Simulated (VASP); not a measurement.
# InTe (Fm-3m) in VASP: a series of runs

Runs on InTe. Level: PBE. Tasks: single point, relaxation of cell and atoms.

Everything below comes from runs of VASP 6.6.1. Logs are shortened: lines on timing, memory, paths and dates and some standing lists are left out, and cuts for length are marked.

## 1. The crystal as given

Symmetry: Fm-3m, No. 225, cubic system. The conventional cell has a = 5.770 Å, b = 5.770 Å, c = 5.770 Å, α = 90.00°, β = 90.00°, γ = 90.00°. In (site symmetry m-3m) is surrounded by 6 Te at 2.88 Å. Te (site symmetry m-3m) has 6 In at 2.88 Å as nearest neighbours.

## 2. Single point, PBE

Contents of INCAR:

```
PREC     = Accurate       # precision mode
ENCUT    = 520            # plane-wave cutoff, eV
EDIFF    = 1E-6           # SCF threshold, eV
ISMEAR   = 0              # smearing method
SIGMA    = 0.1            # smearing width, eV
LREAL    = False          # projectors in reciprocal space
LASPH    = True           # aspherical terms in the spheres
NELM     = 100            # most SCF steps
ALGO     = Fast           # electronic algorithm
ISIF     = 2              # what is computed and relaxed
LWAVE    = False          # write WAVECAR
LCHARG   = True           # write CHGCAR
GGA      = PE             # functional
LELF     = True           # ELF
LVHAR    = True         
NBANDS   = 16             # bands
```

Contents of KPOINTS:

```
regular mesh
0
Gamma
  6 6 6
```

Contents of POSCAR:

```
InTe
1.0
    0.0000000000      2.8850000000      2.8850000000
    2.8850000000      0.0000000000      2.8850000000
    2.8850000000      2.8850000000      0.0000000000
In Te
1 1
Direct
    0.0000000000      0.0000000000      0.0000000000
    0.5000000000      0.5000000000      0.5000000000
```

Potentials or basis: VASP PAW PBE potentials, release 64 (In_d, Te).

Started as:

```console
cat potpaw_PBE.64/In_d/POTCAR potpaw_PBE.64/Te/POTCAR > POTCAR
mpirun -np 1 vasp_std > vasp.out
```

OUTCAR:

```text
PREC = Accurate
   ENCUT = 520
   EDIFF = 1E-6
   ISMEAR = 0
   LREAL = False
   LASPH = True
   NELM = 100
   ISIF = 2
   GGA = PE

 ion  position               nearest neighbor table
   1  0.000  0.000  0.000-   2 2.88   2 2.88   2 2.88   2 2.88   2 2.88   2 2.88
   2  0.500  0.500  0.500-   1 2.88   1 2.88   1 2.88   1 2.88   1 2.88   1 2.88

  LATTYP: Found a face centered cubic cell.
 ALAT       =     5.7700000000

  Lattice vectors:

 A1 = (   0.0000000000,   2.8850000000,   2.8850000000)
 A2 = (   2.8850000000,   0.0000000000,   2.8850000000)
 A3 = (   2.8850000000,   2.8850000000,   0.0000000000)

Analysis of symmetry for initial positions (statically):
=====================================================================
 Subroutine PRICEL returns:
 Original cell was already a primitive cell.

 Routine SETGRP: Setting up the symmetry group for a
 face centered cubic supercell.

 Subroutine GETGRP returns: Found 48 space group operations
 (whereof 48 operations were pure point group operations)
 out of a pool of 48 trial point group operations.

The static configuration has the point symmetry O_h .

Analysis of symmetry for dynamics (positions and initial velocities):
=====================================================================
 Subroutine PRICEL returns:
 Original cell was already a primitive cell.

 Routine SETGRP: Setting up the symmetry group for a
 face centered cubic supercell.

 Subroutine GETGRP returns: Found 48 space group operations
 (whereof 48 operations were pure point group operations)
 out of a pool of 48 trial point group operations.

The dynamic configuration has the point symmetry O_h .

 Subroutine INISYM returns: Found 48 space group operations
 (whereof 48 operations are pure point group operations),
 and found     1 'primitive' translations

----------------------------------------------------------------------------------------

                                     Primitive cell

  volume of cell :      48.0250

  direct lattice vectors                    reciprocal lattice vectors
     0.000000000  2.885000000  2.885000000    -0.173310225  0.173310225  0.173310225
     2.885000000  0.000000000  2.885000000     0.173310225 -0.173310225  0.173310225
     2.885000000  2.885000000  0.000000000     0.173310225  0.173310225 -0.173310225

  length of vectors
     4.080006127  4.080006127  4.080006127     0.300182116  0.300182116  0.300182116

  position of ions in fractional coordinates (direct lattice)
     0.000000000  0.000000000  0.000000000
     0.500000000  0.500000000  0.500000000

  ion indices of the primitive-cell ions
   primitive index   ion index
                 1           1
                 2           2

----------------------------------------------------------------------------------------

 KPOINTS: regular mesh

Automatic generation of k-mesh.
 Grid dimensions read from file:
 generate k-points for:    6    6    6

 Generating k-lattice:

  Cartesian coordinates                     Fractional coordinates (reciprocal lattice)
    -0.028885038  0.028885038  0.028885038     0.166666667  0.000000000  0.000000000
     0.028885038 -0.028885038  0.028885038     0.000000000  0.166666667  0.000000000
     0.028885038  0.028885038 -0.028885038     0.000000000  0.000000000  0.166666667

  Length of vectors
     0.050030353  0.050030353  0.050030353

  Shift w.r.t. Gamma in fractional coordinates (k-lattice)
     0.000000000  0.000000000  0.000000000

 Subroutine IBZKPT returns following result:
 ===========================================

 Found     16 irreducible k-points:

 Following reciprocal coordinates:
            Coordinates               Weight
  0.000000  0.000000  0.000000      1.000000
  0.166667  0.000000  0.000000      8.000000
  0.333333  0.000000  0.000000      8.000000
  0.500000  0.000000  0.000000      4.000000
  0.166667  0.166667  0.000000      6.000000
  0.333333  0.166667  0.000000     24.000000
[... 8 lines left out ...]
 -0.333333  0.333333  0.166667     24.000000
 -0.333333  0.500000  0.166667     12.000000
   k-points           NKPTS =     16   k-points in BZ     NKDIM =     16   number of bands    NBANDS=     16
   number of dos      NEDOS =    301   number of ions     NIONS =      2
   total plane-waves  NPLWV =  27000
   dimension x,y,z NGX =    30 NGY =   30 NGZ =   30
   dimension x,y,z NGXF=    60 NGYF=   60 NGZF=   60
   ions per type =               1   1
   NGX,Y,Z   is equivalent  to a cutoff of  12.22, 12.22, 12.22 a.u.
   NGXF,Y,Z  is equivalent  to a cutoff of  24.45, 24.45, 24.45 a.u.
 SYSTEM =  unknown system
   PREC   = accura    normal or accurate (medium, high low for compatibility)
   ISTART =      0    job   : 0-new  1-cont  2-samecut
   ICHARG =      2    charge: 1-file 2-atom 10-const
   ISPIN  =      1    spin polarized calculation?
   LNONCOLLINEAR =      F non collinear calculations
   LSORBIT =      F    spin-orbit coupling
   LASPH  =      T    aspherical Exc in radial PAW
   ENCUT  =  520.0 eV  38.22 Ry    6.18 a.u.   7.59  7.59  7.59*2*pi/ulx,y,z
   NELM   =    100;   NELMIN=  2; NELMDL= -5     # of ELM steps
   EDIFF  = 0.1E-05   stopping-criterion for ELM
   LREAL  =      F    real-space projection
   EDIFFG = 0.1E-04   stopping-criterion for IOM
   NSW    =      0    number of steps for IOM
   IBRION =     -1    ionic relax: 0-MD 1-quasi-New 2-CG
   NFREE  =      0    steps in history (QN), initial steepest desc. (CG)
   ISIF   =      2    stress and relaxation
   ISYM   =      2    0-nonsym 1-usesym 2-fastsym
   POTIM  = 0.5000    time-step for ionic-motion
   TEBEG  =    0.0;   TEEND  =   0.0 temperature during run
   PSTRESS=    0.0 pullay stress
   NELECT =      19.0000    total number of electrons
   NUPDOWN=      -1.0000    fix difference up-down
   EMIN   =  10.00;   EMAX   =-10.00  energy-range for DOS
   EFERMI =   0.00;   METHOD = LEGACY
   ISMEAR =     0;   SIGMA  =   0.10  broadening in eV -4-tet -1-fermi 0-gaus
   EFERMI_NEDOS =   21; number of points for ismear=-14 and -15
   IALGO  =     68    algorithm
   IMIX   =      4    mixing-type and parameters
     AMIX     =   0.40;   BMIX     =  1.00
     AMIX_MAG =   1.60;   BMIX_MAG =  1.00
  volume/ion in A,a.u.               =      24.01       162.04
  Fermi-wavevector in a.u.,A,eV,Ry     =   1.201813  2.271097 19.651634  1.444354
  Thomas-Fermi vector in A             =   2.337612
   LORBIT       =      0    0 simple, 1 ext, 2 COOP (PROOUT), +10 PAW based schemes
   GGA     = PE    functional components
   LHFCALC =     F    Hartree Fock is set to
   AEXX    =    0.0000 exact exchange contribution
   IVDW    =     0    specifies the selected vdW correction
   LEPSILON=     F    determine dielectric tensor
   LRPA    =     F    only Hartree local field effects (RPA)
 non-spin polarized calculation
 RMM-DIIS sequential band-by-band and
 Gauss-broadening in eV      SIGMA  =   0.10
  energy-cutoff  :      520.00
  volume of cell :       48.03
 maximum number of plane-waves:      1308
   NGX = 15   NGY = 15   NGZ = 15

 number of electron      19.0000006 magnetization

 Free energy of the ion-electron system (eV)
  ---------------------------------------------------
  ext. energy  EPLUGINS =         0.00000000
  ---------------------------------------------------
  free energy    TOTEN  =        -5.57889330 eV

  energy without entropy =       -5.56408281  energy(sigma->0) =       -5.57148805

 E-fermi :   9.6193     XC(G=0): -10.5990

 val. band max:        9.5663301214   @ k =   0.3333   0.1667   0.0000
 cond. band min:       9.6246153940   @ k =   0.5000   0.3333   0.1667
 fundamental gap:      0.0582852727
 Fermi energy:         9.6193362790

 k-point     1 :       0.0000    0.0000    0.0000
  band No.  band energies     occupation
      1      -5.3229      2.00000
      2      -5.3229      2.00000
      3      -5.2803      2.00000
      4      -5.2803      2.00000
      5      -5.2803      2.00000
      6      -4.4027      2.00000
[... 8 lines left out ...]
     15      15.5845      0.00000
     16      15.5845      0.00000

 k-point     2 :       0.1667    0.0000    0.0000
  band No.  band energies     occupation
      1      -5.3403      2.00000
      2      -5.3403      2.00000
      3      -5.2830      2.00000
      4      -5.2679      2.00000
      5      -5.2679      2.00000
      6      -4.0929      2.00000
[... 8 lines left out ...]
     15      15.8979      0.00000
     16      15.8979      0.00000

 k-point     3 :       0.3333    0.0000    0.0000
  band No.  band energies     occupation
      1      -5.3789      2.00000
      2      -5.3789      2.00000
      3      -5.2915      2.00000
      4      -5.2389      2.00000
      5      -5.2389      2.00000
      6      -3.2722      2.00000
[... 8 lines left out ...]
     15      17.6448      0.00000
     16      17.6448      0.00000

 k-point     4 :       0.5000    0.0000    0.0000
  band No.  band energies     occupation
      1      -5.3985      2.00000
      2      -5.3985      2.00000
      3      -5.2964      2.00000
      4      -5.2238      2.00000
      5      -5.2238      2.00000
      6      -2.6445      2.00000
[... 8 lines left out ...]
     15      19.7615      0.00000
     16      19.7615      0.00000

 k-point     5 :       0.1667    0.1667    0.0000
  band No.  band energies     occupation
      1      -5.4046      2.00000
      2      -5.3138      2.00000
      3      -5.2906      2.00000
      4      -5.2617      2.00000
      5      -5.2617      2.00000
      6      -3.9494      2.00000
[... 8 lines left out ...]
     15      17.4543      0.00000
     16      17.4543      0.00000

 k-point     6 :       0.3333    0.1667    0.0000
  band No.  band energies     occupation
      1      -5.4824      2.00000
      2      -5.3315      2.00000
      3      -5.2932      2.00000
      4      -5.2469      2.00000
      5      -5.2337      2.00000
      6      -3.2276      2.00000
[... 8 lines left out ...]
     15      18.4751      0.00000
     16      18.7246      0.00000
[... 115 lines left out ...]
 k-point    13 :       0.5000    0.5000    0.0000
  band No.  band energies     occupation
      1      -5.7646      2.00000
      2      -5.3217      2.00000
      3      -5.2866      2.00000
      4      -5.1935      2.00000
      5      -5.1935      2.00000
      6      -1.4751      2.00000
[... 8 lines left out ...]
     15      21.0316      0.00000
     16      21.6994      0.00000

 k-point    14 :       0.5000    0.3333    0.1667
  band No.  band energies     occupation
      1      -5.5695      2.00000
      2      -5.3442      2.00000
      3      -5.2884      2.00000
      4      -5.2375      2.00000
      5      -5.2189      2.00000
      6      -2.4029      2.00000
[... 8 lines left out ...]
     15      19.7049      0.00000
     16      19.7591      0.00000

 k-point    15 :      -0.3333    0.3333    0.1667
  band No.  band energies     occupation
      1      -5.5973      2.00000
      2      -5.3596      2.00000
      3      -5.2682      2.00000
      4      -5.2567      2.00000
      5      -5.2058      2.00000
      6      -1.8363      2.00000
[... 8 lines left out ...]
     15      18.1010      0.00000
     16      21.2052      0.00000

 k-point    16 :      -0.3333    0.5000    0.1667
  band No.  band energies     occupation
      1      -5.6866      2.00000
      2      -5.3287      2.00000
      3      -5.2942      2.00000
      4      -5.2303      2.00000
      5      -5.1935      2.00000
      6      -1.5059      2.00000
[... 8 lines left out ...]
     15      20.0728      0.00000
     16      22.3091      0.00000

------------------------ aborting loop because EDIFF is reached ----------------------------------------

  FORCE on cell =-STRESS in cart. coord.  units (eV):
  Direction    XX          YY          ZZ          XY          YZ          ZX
  --------------------------------------------------------------------------------------
  -------------------------------------------------------------------------------------
  Total        5.7999526      5.7999526      5.7999526      0.0000000      0.0000000     -0.0000000
  in kB      193.4940322    193.4940322    193.4940322      0.0000000      0.0000000     -0.0000000
  external PRESSURE =     193.4940322 kB  Pullay stress =       0.0000000 kB

 VOLUME and BASIS-vectors are now :
 -----------------------------------------------------------------------------
  energy-cutoff  :      520.00
  volume of cell :       48.03
      direct lattice vectors                 reciprocal lattice vectors
     0.000000000  2.885000000  2.885000000    -0.173310225  0.173310225  0.173310225
     2.885000000  0.000000000  2.885000000     0.173310225 -0.173310225  0.173310225
     2.885000000  2.885000000  0.000000000     0.173310225  0.173310225 -0.173310225

 POSITION                                       TOTAL-FORCE (eV/Angst)
 -----------------------------------------------------------------------------------
      0.00000      0.00000      0.00000         0.000000      0.000000      0.000000
      2.88500      2.88500      2.88500        -0.000000      0.000000     -0.000000
 -----------------------------------------------------------------------------------
    total drift:                               -0.000000      0.000000      0.000000

  FREE ENERGIE OF THE ION-ELECTRON SYSTEM (eV)
  ---------------------------------------------------
  free  energy   TOTEN  =        -5.5788933039 eV

  energy  without entropy=       -5.5640828059  energy(sigma->0) =       -5.57148805
```

Run time: 19 s. Hardware: 1 thread of Intel Xeon Platinum 8488C (Sapphire Rapids), shared host; peak memory 0.16 GiB.

What came out:

```yaml
Free_energy: -5.5789 eV
Pressure: 19.3 GPa
Band_gap_on_the_k_mesh: none (metal or under the smearing width)
```

Caveat: so large a pressure means that the cell lies far from this level's equilibrium, or that cutoff or potentials fall short. The run has no spin-orbit coupling, so splittings on Te are missing.

(Continued in part 2 of 2.)
